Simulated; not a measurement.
**GaNi: LDA, GGA and meta-GGA on one cell**

How much do pressure and electronic structure of GaNi hang on the functional? The cell is held and solved under LDA, PBEsol, r²SCAN. Some runs scale the volume too.

Program: an electronic-structure code. Level of theory: DFT, scalar-relativistic, functionals as named in each step. These are calculated values, not measurements.

### 1 The structure to begin with

It takes space group Pm-3m (No. 221, cubic). Conventional cell: a = 2.878 Å, b = 2.878 Å, c = 2.878 Å, α = 90.00°, β = 90.00°, γ = 90.00°. Around Ga (site symmetry m-3m) lie 8 Ni at 2.49 Å. Ni (site symmetry m-3m) has 8 Ga at 2.49 Å as nearest neighbours.

Structure file:

```
CELL_PARAMETERS angstrom
2.87758 0.00000 0.00000
0.00000 2.87758 0.00000
0.00000 0.00000 2.87758
ATOMIC_POSITIONS crystal
Ga 0.00000 0.00000 0.00000
Ni 0.50000 0.50000 0.50000
```

Atoms are numbered in the order of the input: Ga1, Ni2.

### 2 LDA, LAPW

Input file input.yaml:

```yaml
crystal:
  lattice:
    - [2.87758102, 0.0, 0.0]
    - [0.0, 2.87758102, 0.0]
    - [0.0, 0.0, 2.87758102]
  atoms:
    - { symbol: Ga, position: [0.0, 0.0, 0.0] }
    - { symbol: Ni, position: [0.5, 0.5, 0.5] }
kpoints:
  mp_grid: { grid: [14, 14, 14] }
  band_path:
    path:
      - [0.0, 0.0, 0.0]
      - [0.0, 0.5, 0.0]
      - [0.5, 0.5, 0.0]
      - [0.0, 0.0, 0.0]
      - [0.5, 0.5, 0.5]
      - [0.0, 0.5, 0.0]
      - [0.5, 0.5, 0.5]
      - [0.5, 0.5, 0.0]
    npoints: 5
scf:
  occupations: { method: fermi_dirac, width: 0.05 }
hamiltonian:
  xc: lda
  pseudopotentials: { kind: all_electron, lapw: { basis_error: 0.00025 } }
output:
  forces: true
  stress: true
  eigenvalues: true
```

The program printed, cut to the lines that bear on the results:

```text
LAPW: plane waves up to 9.694 Å⁻¹, error target 2.5e-4 eV per atom; small_component_spin mean_spin; Ni in spheres of 1.246 Å, 18 of its electrons in bands, Dirac shells []; Ga in spheres of 1.246 Å, 21 of its electrons in bands, Dirac shells []
[...]
Pseudopotentials: kind: all_electron
Pseudopotential: Ga, LAPW, valence charge 21, Koelling and Harmon's equation, gaussian nucleus
Pseudopotential: Ni, LAPW, valence charge 18, Koelling and Harmon's equation, gaussian nucleus
Functional definition: SPW92
[...]
Crystal: 2 atoms, lattice volume = 23.828 Å³
Basis set: ecut = 358.06461609946774 eV, 365 PW (Γ), exchange–correlation at level 2
Bands: 24, of which v1, the nominal top of the filled ones, is band 20 counted from 1 (19 counted from 0)
Symmetry: 48 space group operations
Space group: Pm-3m (ITA 221), of the structure as read, at distance tolerance 2.9e-5 Å
k-points: 120 of 2744
[...]
SCF iter   1: F=—  HF=-94142.427350 eV  |F-HF|=—  |Δ(HF+E_count)|=         —  Δρ=6.14e-2  dr2=1.40e0  ethr=3.59e-3  ⟨swp⟩=2.0  Hψ=18468  notcnv=0
[...]
the basis was enlarged: its passes take 94.0 KiB over the memory plan, 1 of 1 planned eigensolver slots
[...]
SCF iter   9: F=-94141.375965 eV  HF=-94141.375965 eV  |F-HF|=2.60e-8  |Δ(HF+E_count)|=   7.08e-7  Δρ=5.05e-6  dr2=7.88e-9  ethr=2.79e-9  ⟨swp⟩=2.0  Hψ=8112  notcnv=0
[...]
NSCF: frozen V_eff on 36 k-points
SCF converged after 9 iterations
Free energy (F): -94141.375965 eV
[...]
E sigma→0 (E₀):  -94141.372315 eV
Entropy (-TS):   -0.007300 eV (-3.650 meV/atom)
Fermi energy:    18.207848 eV
[...]
--- Forces (eV/Å), atoms counted from 1 ---
  atom   1  Ga    -0.00000000     0.00000000    -0.00000000
  atom   2  Ni    -0.00000000     0.00000000     0.00000000
[...]
--- Stress (GPa, compression-positive) ---
       -6.703998      -0.000000       0.000000
       -0.000000      -6.703998       0.000000
        0.000000       0.000000      -6.703998
  P = ⅓ Tr σ = -6.7040 GPa (-67.040 kbar)
--- Band table (eV; the first three rows and the last of 120) ---
  k-point 0: bands = ["-124.8193", "-84.2203", "-76.0405", "-76.0405", "-76.0405", "-45.0626", "-45.0626", "-45.0626", "2.8408", "2.8408", "3.1844", "3.1844", "3.1844", "5.8908", "15.2463", "15.2463", "16.7504", "16.7504", "16.7504", "23.0908", "23.0908", "23.0908", "28.9059", "28.9059"]
[...]
```

It took 17 s on 1 thread, shared host.

In short: pressure -6.70 GPa; no gap.

### 3 LDA, PAW

Changes to input.yaml since step 2:

```diff
@@ -25,3 +25,3 @@
   xc: lda
-  pseudopotentials: { kind: all_electron, lapw: { basis_error: 0.00025 } }
+  pseudopotentials: { kind: paw }
 output:
@@ -30 +30,2 @@
   eigenvalues: true
+  efg: { contact_densities: true }
```

The program printed, cut to the lines that bear on the results:

```text
[...]
Pseudopotentials: kind: paw
Pseudopotential: Ga, paw, valence charge 13, recommended cutoff 420 eV (normal)
Pseudopotential: Ni, paw, valence charge 18, recommended cutoff 420 eV (normal)
[... 1 set-up line as earlier in the session ...]
[...]
Crystal: 2 atoms, lattice volume = 23.828 Å³
Basis set: ecut = 420 eV, 461 PW (Γ)
Bands: 20, of which v1, the nominal top of the filled ones, is band 16 counted from 1 (15 counted from 0)
[... 2 set-up lines as earlier in the session ...]
k-points: 120 of 2744
[...]
SCF iter   1: F=—  HF=-9481.202874 eV  |F-HF|=—  |Δ(HF+E_count)|=         —  Δρ=1.93e-2  dr2=4.43e-2  ethr=1.77e-3  ⟨swp⟩=5.5  Hψ=10137  notcnv=0
[...]
SCF iter   6: F=-9481.195774 eV  HF=-9481.195774 eV  |F-HF|=2.43e-9  |Δ(HF+E_count)|=   1.94e-7  Δρ=8.55e-6  dr2=1.11e-8  ethr=3.23e-10  ⟨swp⟩=5.8  Hψ=10909  notcnv=0
[...]
  atom   2  Ni     0.00000000     0.00000000     0.00000000
[...]
--- Stress (GPa, compression-positive) ---
       -6.728452       0.000000       0.000000
        0.000000      -6.728452      -0.000000
        0.000000      -0.000000      -6.728452
  P = ⅓ Tr σ = -6.7285 GPa (-67.285 kbar)
--- PAW observables at the nuclei: V_zz in 10²¹ V/m², potentials from the cell's mean, atoms counted from 1 ---
  atom   1  Ga V_zz =    -0.000000   η = 0.0000   by run symmetry: forbidden
            electrostatic potential = -4139.568241 V   contact ρ = 186461.429265 e/Å³
  atom   2  Ni V_zz =    +0.000000   η = 0.0000   by run symmetry: forbidden
            electrostatic potential = -3575.654670 V   contact ρ = 129690.891908 e/Å³
--- Band table (eV; the first three rows and the last of 120) ---
  k-point 0: bands = ["-85.9296", "-46.7705", "-46.7705", "-46.7705", "1.1210", "1.1210", "1.4638", "1.4638", "1.4638", "4.1858", "13.5429", "13.5429", "15.0465", "15.0465", "15.0465", "21.3909", "21.3909", "21.3909", "27.1926", "27.1926"]
[...]
```

Run time: 3 s. Hardware: 1 thread, shared host.

In short: pressure -6.73 GPa; no gap.

### 4 PBEsol, LAPW

Changes to input.yaml since step 3:

```diff
@@ -24,4 +24,4 @@
 hamiltonian:
-  xc: lda
-  pseudopotentials: { kind: paw }
+  xc: pbesol
+  pseudopotentials: { kind: all_electron, lapw: { basis_error: 0.00025 } }
 output:
@@ -30,2 +30 @@
   eigenvalues: true
-  efg: { contact_densities: true }
```

The program printed, cut to the lines that bear on the results:

```text
LAPW: plane waves up to 9.690 Å⁻¹, error target 2.5e-4 eV per atom; small_component_spin mean_spin; Ni in spheres of 1.246 Å, 18 of its electrons in bands, Dirac shells []; Ga in spheres of 1.246 Å, 21 of its electrons in bands, Dirac shells []
[...]
[... 3 set-up lines as earlier in the session ...]
Functional definition: PBEsol
[...]
Crystal: 2 atoms, lattice volume = 23.828 Å³
Basis set: ecut = 357.7539751816607 eV, 365 PW (Γ), exchange–correlation at level 2
Bands: 24, of which v1, the nominal top of the filled ones, is band 20 counted from 1 (19 counted from 0)
[... 2 set-up lines as earlier in the session ...]
k-points: 120 of 2744
[...]
the basis was enlarged: its passes take 44.0 KiB over the memory plan, 1 of 1 planned eigensolver slots
[...]
SCF iter   9: F=-94208.995946 eV  HF=-94208.995946 eV  |F-HF|=3.47e-8  |Δ(HF+E_count)|=   9.37e-7  Δρ=5.73e-6  dr2=1.03e-8  ethr=3.76e-9  ⟨swp⟩=2.0  Hψ=8109  notcnv=0
[...]
NSCF: frozen V_eff on 36 k-points
SCF converged after 9 iterations
Free energy (F): -94208.995946 eV
[...]
E sigma→0 (E₀):  -94208.992276 eV
Entropy (-TS):   -0.007340 eV (-3.670 meV/atom)
Fermi energy:    18.442116 eV
[...]
--- Forces (eV/Å), atoms counted from 1 ---
  atom   1  Ga    -0.00000000     0.00000000    -0.00000000
  atom   2  Ni    -0.00000000     0.00000000     0.00000000
[...]
--- Stress (GPa, compression-positive) ---
       -0.741918       0.000000       0.000000
        0.000000      -0.741918       0.000000
        0.000000       0.000000      -0.741918
  P = ⅓ Tr σ = -0.7419 GPa (-7.419 kbar)
--- Band table (eV; the first three rows and the last of 120) ---
[... band rows left out ...]
[...]
```

Run time: 18 s. Hardware: 1 thread, shared host.

In short: pressure -0.74 GPa; no gap.

### 5 PBEsol, PAW

Changes to input.yaml since step 4:

```diff
@@ -25,3 +25,3 @@
   xc: pbesol
-  pseudopotentials: { kind: all_electron, lapw: { basis_error: 0.00025 } }
+  pseudopotentials: { kind: paw }
 output:
@@ -30 +30,2 @@
   eigenvalues: true
+  efg: { contact_densities: true }
```

The program printed, cut to the lines that bear on the results:

```text
[...]
[... 4 set-up lines as earlier in the session ...]
[...]
Crystal: 2 atoms, lattice volume = 23.828 Å³
Basis set: ecut = 420 eV, 461 PW (Γ), exchange–correlation on 40×40×40 points (8 copies of the dense FFT grid, shifted against one another)
Bands: 20, of which v1, the nominal top of the filled ones, is band 16 counted from 1 (15 counted from 0)
[... 2 set-up lines as earlier in the session ...]
k-points: 120 of 2744
[...]
SCF iter   1: F=—  HF=-9549.011353 eV  |F-HF|=—  |Δ(HF+E_count)|=         —  Δρ=2.04e-2  dr2=6.02e-2  ethr=1.77e-3  ⟨swp⟩=5.6  Hψ=10127  notcnv=0
[...]
  atom   2  Ni     0.00000000     0.00000000    -0.00000000
[...]
--- Stress (GPa, compression-positive) ---
       -0.820746      -0.000000      -0.000000
       -0.000000      -0.820746       0.000000
       -0.000000       0.000000      -0.820746
  P = ⅓ Tr σ = -0.8207 GPa (-8.207 kbar)
--- PAW observables at the nuclei: V_zz in 10²¹ V/m², potentials from the cell's mean, atoms counted from 1 ---
  atom   1  Ga V_zz =    +0.000000   η = 0.0000   by run symmetry: forbidden
            electrostatic potential = -4139.584860 V   contact ρ = 187040.374972 e/Å³
  atom   2  Ni V_zz =    +0.000000   η = 0.0000   by run symmetry: forbidden
            electrostatic potential = -3575.753680 V   contact ρ = 130121.089760 e/Å³
--- Band table (eV; the first three rows and the last of 120) ---
  k-point 0: bands = ["-86.1983", "-46.7567", "-46.7567", "-46.7567", "1.4677", "1.4677", "1.8155", "1.8155", "1.8155", "4.4040", "13.7809", "13.7809", "15.3061", "15.3061", "15.3061", "21.6487", "21.6487", "21.6487", "27.3043", "27.3043"]
[...]
```

Wall time 3.5 s (1 thread, shared host).

This run gives: pressure -0.82 GPa; no gap.

### 6 PBEsol, LAPW, volume × 1.04

Input file input.yaml:

```yaml
crystal:
  lattice:
    - [2.9154482707, 0.0, 0.0]
    - [0.0, 2.9154482707, 0.0]
    - [0.0, 0.0, 2.9154482707]
  atoms:
    - { symbol: Ga, position: [0.0, 0.0, 0.0] }
    - { symbol: Ni, position: [0.5, 0.5, 0.5] }
kpoints:
  mp_grid: { grid: [14, 14, 14] }
scf:
  occupations: { method: fermi_dirac, width: 0.05 }
hamiltonian:
  xc: pbesol
  pseudopotentials: { kind: all_electron, lapw: { basis_error: 0.00025 } }
output:
  forces: true
  stress: true
  eigenvalues: true
```

The program printed, cut to the lines that bear on the results:

```text
LAPW: plane waves up to 9.542 Å⁻¹, error target 2.5e-4 eV per atom; small_component_spin mean_spin; Ni in spheres of 1.263 Å, 18 of its electrons in bands, Dirac shells []; Ga in spheres of 1.262 Å, 21 of its electrons in bands, Dirac shells []
[...]
[... 4 set-up lines as earlier in the session ...]
[...]
Crystal: 2 atoms, lattice volume = 24.781 Å³
Basis set: ecut = 346.91881484217953 eV, 365 PW (Γ), exchange–correlation at level 2
Bands: 24, of which v1, the nominal top of the filled ones, is band 20 counted from 1 (19 counted from 0)
[... 2 set-up lines as earlier in the session ...]
k-points: 120 of 2744
[...]
the basis was enlarged: its passes take 44.0 KiB over the memory plan, 1 of 1 planned eigensolver slots
[...]
SCF iter   9: F=-94208.972528 eV  HF=-94208.972528 eV  |F-HF|=4.06e-8  |Δ(HF+E_count)|=   1.10e-6  Δρ=6.03e-6  dr2=1.22e-8  ethr=4.51e-9  ⟨swp⟩=2.0  Hψ=8113  notcnv=0
[...]
SCF converged after 9 iterations
Free energy (F): -94208.972528 eV
[...]
E sigma→0 (E₀):  -94208.968643 eV
Entropy (-TS):   -0.007769 eV (-3.884 meV/atom)
Fermi energy:    17.572618 eV
[...]
--- Forces (eV/Å), atoms counted from 1 ---
  atom   1  Ga    -0.00000000     0.00000000     0.00000000
  atom   2  Ni    -0.00000000     0.00000000    -0.00000000
[...]
--- Stress (GPa, compression-positive) ---
       -6.888011       0.000000       0.000000
        0.000000      -6.888011       0.000000
        0.000000       0.000000      -6.888011
  P = ⅓ Tr σ = -6.8880 GPa (-68.880 kbar)
--- Band table (eV; the first three rows and the last of 120) ---
[... band rows left out ...]
[...]
```

It took 16 s on 1 thread, shared host.

Result: pressure -6.89 GPa; no gap.

### 7 PBEsol, PAW, volume × 1.04

Changes to input.yaml since step 6:

```diff
@@ -14,3 +14,3 @@
   xc: pbesol
-  pseudopotentials: { kind: all_electron, lapw: { basis_error: 0.00025 } }
+  pseudopotentials: { kind: paw }
 output:
@@ -19 +19,2 @@
   eigenvalues: true
+  efg: { contact_densities: true }
```

The program printed, cut to the lines that bear on the results:

```text
[...]
[... 4 set-up lines as earlier in the session ...]
[...]
Crystal: 2 atoms, lattice volume = 24.781 Å³
Basis set: ecut = 420 eV, 461 PW (Γ), exchange–correlation on 40×40×40 points (8 copies of the dense FFT grid, shifted against one another)
Bands: 20, of which v1, the nominal top of the filled ones, is band 16 counted from 1 (15 counted from 0)
[... 2 set-up lines as earlier in the session ...]
k-points: 120 of 2744
[...]
SCF iter   1: F=—  HF=-9548.987176 eV  |F-HF|=—  |Δ(HF+E_count)|=         —  Δρ=1.99e-2  dr2=5.93e-2  ethr=1.77e-3  ⟨swp⟩=5.6  Hψ=10130  notcnv=0
[...]
  atom   2  Ni     0.00000000    -0.00000000     0.00000000
[...]
--- Stress (GPa, compression-positive) ---
       -6.958534       0.000000       0.000000
        0.000000      -6.958534       0.000000
        0.000000       0.000000      -6.958534
  P = ⅓ Tr σ = -6.9585 GPa (-69.585 kbar)
--- PAW observables at the nuclei: V_zz in 10²¹ V/m², potentials from the cell's mean, atoms counted from 1 ---
  atom   1  Ga V_zz =    -0.000000   η = 0.0000   by run symmetry: forbidden
            electrostatic potential = -4138.730275 V   contact ρ = 187040.745053 e/Å³
  atom   2  Ni V_zz =    +0.000000   η = 0.0000   by run symmetry: forbidden
            electrostatic potential = -3574.937449 V   contact ρ = 130120.082232 e/Å³
--- Band table (eV; the first three rows and the last of 120) ---
  k-point 0: bands = ["-86.9172", "-47.4751", "-47.4751", "-47.4751", "0.7455", "0.7455", "1.0572", "1.0572", "1.0572", "3.9450", "13.1388", "13.1388", "14.5744", "14.5744", "14.5744", "20.7331", "20.7331", "20.7331", "26.2844", "26.2844"]
[...]
```

It took 2.7 s on 1 thread, shared host.

In short: pressure -6.96 GPa; no gap.

### 8 r²SCAN, LAPW

Input file input.yaml:

```yaml
crystal:
  lattice:
    - [2.87758102, 0.0, 0.0]
    - [0.0, 2.87758102, 0.0]
    - [0.0, 0.0, 2.87758102]
  atoms:
    - { symbol: Ga, position: [0.0, 0.0, 0.0] }
    - { symbol: Ni, position: [0.5, 0.5, 0.5] }
kpoints:
  mp_grid: { grid: [14, 14, 14] }
  band_path:
    path:
      - [0.0, 0.0, 0.0]
      - [0.0, 0.5, 0.0]
      - [0.5, 0.5, 0.0]
      - [0.0, 0.0, 0.0]
      - [0.5, 0.5, 0.5]
      - [0.0, 0.5, 0.0]
      - [0.5, 0.5, 0.5]
      - [0.5, 0.5, 0.0]
    npoints: 5
scf:
  occupations: { method: fermi_dirac, width: 0.05 }
hamiltonian:
  xc: r2scan
  pseudopotentials: { kind: all_electron, lapw: { basis_error: 0.00025 } }
output:
  forces: true
  stress: true
  eigenvalues: true
```

The program printed, cut to the lines that bear on the results:

```text
LAPW: plane waves up to 9.689 Å⁻¹, error target 2.5e-4 eV per atom; small_component_spin mean_spin; Ni in spheres of 1.246 Å, 18 of its electrons in bands, Dirac shells []; Ga in spheres of 1.246 Å, 21 of its electrons in bands, Dirac shells []
[...]
[... 3 set-up lines as earlier in the session ...]
Functional definition: r2SCAN
[...]
Crystal: 2 atoms, lattice volume = 23.828 Å³
Basis set: ecut = 357.68032054572325 eV, 365 PW (Γ), exchange–correlation at level 3
Bands: 24, of which v1, the nominal top of the filled ones, is band 20 counted from 1 (19 counted from 0)
[... 2 set-up lines as earlier in the session ...]
k-points: 120 of 2744
[...]
the basis was enlarged: its passes take 2.5 MiB over the memory plan, 1 of 1 planned eigensolver slots
[...]
SCF iter   9: F=-94299.273466 eV  HF=-94299.273466 eV  |F-HF|=4.17e-8  |Δ(HF+E_count)|=   7.59e-7  Δρ=6.16e-6  dr2=1.20e-8  dr2_τ=2.87e-8  ethr=4.09e-9  ⟨swp⟩=2.0  Hψ=8106  notcnv=0
[...]
NSCF: frozen V_eff on 36 k-points
SCF converged after 9 iterations
Free energy (F): -94299.273466 eV
[...]
E sigma→0 (E₀):  -94299.270074 eV
Entropy (-TS):   -0.006783 eV (-3.391 meV/atom)
Fermi energy:    18.434948 eV
[...]
--- Forces (eV/Å), atoms counted from 1 ---
  atom   1  Ga    -0.00000000     0.00000000     0.00000000
  atom   2  Ni    -0.00000000     0.00000000     0.00000000
[...]
--- Stress (GPa, compression-positive) ---
       -0.019313       0.000000       0.000000
        0.000000      -0.019313       0.000000
        0.000000       0.000000      -0.019313
  P = ⅓ Tr σ = -0.0193 GPa (-0.193 kbar)
--- Band table (eV; the first three rows and the last of 120) ---
[... band rows left out ...]
[...]
```

It took 23 s on 1 thread, shared host.

Result: pressure -0.02 GPa; no gap.

### 9 r²SCAN, PAW

Changes to input.yaml since step 8:

```diff
@@ -25,3 +25,3 @@
   xc: r2scan
-  pseudopotentials: { kind: all_electron, lapw: { basis_error: 0.00025 } }
+  pseudopotentials: { kind: paw }
 output:
@@ -30 +30,2 @@
   eigenvalues: true
+  efg: { contact_densities: true }
```

The program printed, cut to the lines that bear on the results:

```text
[...]
[... 1 set-up line as earlier in the session ...]
Pseudopotential: Ga, paw, valence charge 13, recommended cutoff 500 eV (meta_gga)
Pseudopotential: Ni, paw, valence charge 18, recommended cutoff 500 eV (meta_gga)
[... 1 set-up line as earlier in the session ...]
[...]
Crystal: 2 atoms, lattice volume = 23.828 Å³
Basis set: ecut = 500 eV, 619 PW (Γ), exchange–correlation on 96×96×96 points (64 copies of the dense FFT grid, shifted against one another)
Bands: 20, of which v1, the nominal top of the filled ones, is band 16 counted from 1 (15 counted from 0)
[... 2 set-up lines as earlier in the session ...]
k-points: 120 of 2744
[...]
SCF iter   1: F=—  HF=-9636.220247 eV  |F-HF|=—  |Δ(HF+E_count)|=         —  Δρ=2.56e-2  dr2=9.82e-2  dr2_τ=5.13e-2  ethr=1.77e-3  ⟨swp⟩=5.2  Hψ=10364  notcnv=0
[...]
  atom   1  Ga    -0.00000000     0.00000000    -0.00000000
  atom   2  Ni     0.00000000     0.00000000     0.00000000
[...]
--- Stress (GPa, compression-positive) ---
        0.064480      -0.000000       0.000000
        0.000000       0.064480      -0.000000
        0.000000       0.000000       0.064480
  P = ⅓ Tr σ = 0.0645 GPa (0.645 kbar)
--- PAW observables at the nuclei: V_zz in 10²¹ V/m², potentials from the cell's mean, atoms counted from 1 ---
  atom   1  Ga V_zz =    +0.000000   η = 0.0000   by run symmetry: forbidden
            electrostatic potential = -4140.180544 V   contact ρ = 187239.636730 e/Å³
  atom   2  Ni V_zz =    +0.000000   η = 0.0000   by run symmetry: forbidden
            electrostatic potential = -3576.370492 V   contact ρ = 130273.390780 e/Å³
--- Band table (eV; the first three rows and the last of 120) ---
  k-point 0: bands = ["-90.1308", "-49.0677", "-49.0677", "-49.0677", "0.8749", "0.8749", "1.2391", "1.2391", "1.2391", "3.8668", "13.6677", "13.6677", "15.2751", "15.2751", "15.2751", "21.9918", "21.9918", "21.9918", "27.5520", "27.5520"]
[...]
```

Run time: 6.3 s. Hardware: 1 thread, shared host.

In short: pressure 0.06 GPa; no gap.

### 10 Functionals side by side

```
                        run  pressure (GPa)  SCF cycles, all passes
                  LDA, LAPW           -6.70                       9
                   LDA, PAW           -6.73                       6
               PBEsol, LAPW           -0.74                       9
                PBEsol, PAW           -0.82                       6
PBEsol, LAPW, volume × 1.04           -6.89                       9
 PBEsol, PAW, volume × 1.04           -6.96                       6
               r²SCAN, LAPW           -0.02                       9
                r²SCAN, PAW            0.06                       9
```

### 11 Summary of results

```
                             quantity      value
                 pressure, LDA (LAPW)  -6.70 GPa
              pressure, PBEsol (LAPW)  -0.74 GPa
              pressure, r²SCAN (LAPW)  -0.02 GPa
pressure, PBEsol, LAPW, volume × 1.04  -6.89 GPa
```

**Reading.** At the same cell the pressure rises in the order LDA (-6.7 GPa) < PBEsol (-0.7 GPa) < r²SCAN (0.0 GPa) (LAPW): the lower it is, the smaller the cell that the functional wants. A straight line through the two PBEsol volumes puts zero pressure near 11.86 Å³/atom. Over the pairs set side by side here (LDA, PBEsol, PBEsol, r²SCAN), PAW stays within 0.08 GPa of LAPW. Spin polarisation is left out here, though a magnetic state may lie well lower.
